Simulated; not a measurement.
## YSb under changes of volume

One of the cells (29.647 Å³/atom); the others are scaled copies at fixed shape and fractional positions:

```
Sb Y
1.0
     0.00000    3.09500    3.09500
     3.09500    0.00000    3.09500
     3.09500    3.09500    0.00000
Sb Y
1 1
Direct
  0.00000 0.00000 0.00000
  0.50000 0.50000 0.50000
```

```yaml
Program: an electronic-structure code
Functional: LDA
Potentials_or_basis: built-in PAW
Cutoff: "420 eV (not typed: the program's choice for these potentials)"
k_mesh: 8 × 8 × 8
Occupations: fermi-dirac, width 0.05 eV
Spin: no spin polarisation
```

```csv
volume (Å³/atom),energy over the lowest point (meV/atom),pressure (GPa)
27.868,0.00,-0.1
28.461,2.89,-1.5
29.054,10.72,-2.7
29.647,23.01,-3.9
30.240,39.30,-4.9
30.833,59.18,-5.8
31.426,?,?
```

**Question.** What does the run at 31.426 Å³/atom give?

**Answer.** Energy over the lowest point 82.29 meV/atom; pressure -6.6 GPa.

Worked out: A Birch-Murnaghan fit of order 3 (a polynomial in V^(-2/3)) to the other rows has its minimum at 27.84 Å³/atom, just outside them, with B0 = V·E''(V) = 70 GPa and B' = 4.0. It gives 82.30 meV/atom at 31.426 Å³/atom, against the run's 82.29, and -dE/dV = -6.7 GPa, against -6.6.

Energies are extrapolated to zero smearing.

Caveats: the PAW data sets come from PBE, with cores solved anew for the run's functional, which leaves a small shift of forces and pressure.

Timing: 7 timed runs behind this (LDA single point; inputs of 2 atoms) took 0.62 to 1 s of wall time each (median 0.71 s), on 2 threads of Intel Xeon 6975P-C (Granite Rapids). Launch command: `dft run input.yaml --threads 2 --pin off --max-ram 5632MiB --backend cpu --events-out ev --progress --plain --runs-dir out`. The hosts were shared, and the program was a development build.
